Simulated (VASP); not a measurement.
# DyGa2 under changes of volume

One of the cells (21.109 Å³/atom); the others are scaled copies at fixed shape and fractional positions:

```
CELL_PARAMETERS angstrom
4.22681 0.00000 0.00000
-2.11340 3.66052 0.00000
0.00000 0.00000 4.09293
ATOMIC_POSITIONS crystal
Dy 0.00000 0.00000 0.00000
Ga 0.66667 0.33333 0.50000
Ga 0.33333 0.66667 0.50000
```

| Quantity | Value |
| --- | --- |
| Program | VASP 6.6.1 |
| Functional | PBE |
| Potentials or basis | VASP PAW PBE potentials, release 64 (Dy, Ga_d) |
| Cutoff | 520 eV |
| k mesh | 7 × 7 × 7 |
| Occupations | fermi-dirac, width 0.05 eV |
| Spin | collinear spin, ferromagnetic start |
| Starting moments | [5.0, 0.0, 0.0] μB |

```tsv
volume (Å³/atom)	energy over the lowest point (meV/atom)	pressure (GPa)	moment (μB per cell)
19.453	46.80	9.0	4.86
19.867	?	?	?
20.281	25.54	5.6	4.73
21.109	4.71	2.5	4.70
21.523	0.00	1.1	4.69
21.937	155.86	-1.1	4.74
```

Task: What does the run at 19.867 Å³/atom give?

Result: Energy over the lowest point 88.04 meV/atom; pressure 7.0 GPa; moment 4.73 μB per cell.

The energies don't lie on one smooth curve, so no fit is given. The run at 21.937 Å³/atom lies farthest off, from a change of basis, grid or state.

Energies are extrapolated to zero smearing.

Caveats: the magnetic or orbital state may not be the lowest; without U or exact exchange the f levels are misplaced, which can close gaps and shift moments and volumes.

Time and hardware: 6 timed runs behind this (PBE equation of state; inputs of 3 atoms) needed 3.2 to 6.4 min of wall time each (median 4.7 min), on one MPI rank of Intel Xeon 6975P-C (Granite Rapids). Launch command: `mpirun -np 1 vasp_std > vasp.out`. The hosts were shared with other jobs, which can slow a run.
